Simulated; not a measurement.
SiRu: equation of state with PBE

Crystal: SiRu.

```
Ru Si
1.0
     2.91612    0.00000    0.00000
     0.00000    2.91612    0.00000
     0.00000    0.00000    2.91612
Ru Si
1 1
Direct
  0.00000 0.00000 0.00000
  0.50000 0.50000 0.50000
```

The cell comes from a database or a generator and needn't be the stable form of this composition.

```yaml
Program: an electronic-structure code
Task: equation of state
Functional: PBE
Potentials_or_basis: all-electron LAPW, scalar-relativistic
Basis_error_allowed: 0.0005 eV/atom
k_mesh: 9 × 9 × 9
Occupations: fermi-dirac, width 0.05 eV
Spin: no spin polarisation
```

```yaml
Equilibrium_volume: 12.66 Å³/atom
Bulk_modulus: 259 GPa
Pressure_derivative_of_the_bulk_modulus: 4.4
```

Energy against volume, from the lowest point:
| volume (Å³/atom) | energy (meV/atom) |
| --- | --- |
| 11.655 | 75.35 |
| 11.903 | 41.28 |
| 12.151 | 18.05 |
| 12.399 | 4.62 |
| 12.647 | 0.00 |
| 12.895 | 3.28 |
| 13.143 | 13.64 |

All runs of the series together: 46 s on 1 thread of Arm Neoverse V1, with other jobs on the host.
